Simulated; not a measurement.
**TiH2: convergence with k mesh**

Input of the first run (k mesh 4 × 4 × 4); the others differ in this setting and in those tied to it:

File input.yaml:

```yaml
crystal:
  lattice:
    - [-1.5965, 1.5965, 2.1335]
    - [1.5965, -1.5965, 2.1335]
    - [1.5965, 1.5965, -2.1335]
  atoms:
    - { symbol: Ti, position: [0.0, 0.0, 0.0] }
    - { symbol: H, position: [0.25, 0.75, 0.5] }
    - { symbol: H, position: [0.75, 0.25, 0.5] }
hamiltonian:
  xc: pbe
  pseudopotentials: { kind: nc, source: spms }
kpoints:
  mp_grid: { grid: [4, 4, 4] }
scf:
  occupations: { method: gaussian, width: 0.05 }
output:
  forces: true
  stress: true
  eigenvalues: true
```

Potentials or basis: SPMS NC.

Run with:

```console
$ dft run input.yaml --threads 2 --pin off --max-ram 5632MiB --backend cpu --events-out ev --progress --plain --runs-dir out
```

Hardware: 2 threads of AMD EPYC 9R14 (Zen 4) (shared host).

```
      k mesh  energy less the tightest run, at zero smearing (meV/atom)  pressure (GPa)  SCF cycles  CPU time (s)  peak memory (GiB)
   4 × 4 × 4                                                       1.37           -1.13           7          0.47               0.29
   6 × 6 × 6                                                       0.84           -1.10           7          0.68               0.31
   7 × 7 × 7                                                       1.01           -1.04           7          0.86               0.31
   8 × 8 × 8                                                       0.59           -1.06           7           1.2               0.33
10 × 10 × 10                                                       0.00           -1.05           7           1.8               0.33
13 × 13 × 13                                                      -0.15           -1.05           7           3.5               0.38
16 × 16 × 16                                                       0.08           -1.05           7           5.3               0.43
19 × 19 × 19                                                       0.00           -1.05           7           8.9               0.52
```

Against the tightest run, the energy stays within 1 meV/atom from 8 × 8 × 8 on; the pressure stays within 0.1 GPa from 4 × 4 × 4 on. Meshes of other sizes hit other points, so gaps and Fermi surfaces needn't settle smoothly. The tightest run that finished is the yardstick and may itself not be fully converged.
